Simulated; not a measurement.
**AgAu under changes of volume**

One of the cells (17.522 Å³/atom); the others are scaled copies at fixed shape and fractional positions:

```
Au Ag
1.0
     2.93517    0.00000    0.00000
    -1.46758    2.54193    0.00000
     0.00000    0.00000    4.69691
Au Ag
1 1
Direct
  0.66667 0.33333 0.00000
  0.00000 0.00000 0.50000
```

The cell comes from a database or a generator and needn't be the stable form of this composition.

- Program: an electronic-structure code
- Functional: LDA
- Potentials or basis: built-in PAW
- Cutoff: 420 eV (not typed: the program's choice for these potentials)
- k mesh: 10 × 10 × 6
- Occupations: fermi-dirac, width 0.05 eV
- Spin: no spin polarisation

```tsv
volume (Å³/atom)	energy over the lowest point (meV/atom)	pressure (GPa)
16.470	0.00	-1.4
16.821	6.59	-4.5
17.171	19.30	-7.1
17.522	37.30	-9.3
17.872	59.90	-11.3
18.223	86.51	-13.0
18.573	?	?
```

What does the run at 18.573 Å³/atom give?

Energy over the lowest point 116.57 meV/atom; pressure -14.5 GPa.

Worked out: A Birch-Murnaghan fit of order 3 (a polynomial in V^(-2/3)) to the other rows has its minimum at 16.31 Å³/atom, just outside them, with B0 = V·E''(V) = 159 GPa and B' = 5.5 at fixed shape and positions, which overstates the stiffness. It gives 116.48 meV/atom at 18.573 Å³/atom, against the run's 116.57, and -dE/dV = -14.4 GPa, against -14.5.

Energies are extrapolated to zero smearing.

Caveats: the PAW data sets come from PBE, with cores solved anew for the run's functional, which leaves a small shift of forces and pressure.

Timing: 7 timed runs behind this (LDA single point; inputs of 2 atoms) took 2.7 to 4.4 s of wall time each (median 3 s), on one thread of Intel Xeon at 2.3 GHz. Launch command: `dft run input.yaml --threads 1 --pin off --max-ram 3584MiB --backend cpu --events-out ev --progress --plain --runs-dir out`. The hosts were shared, so the times are rough. The program was a development build.
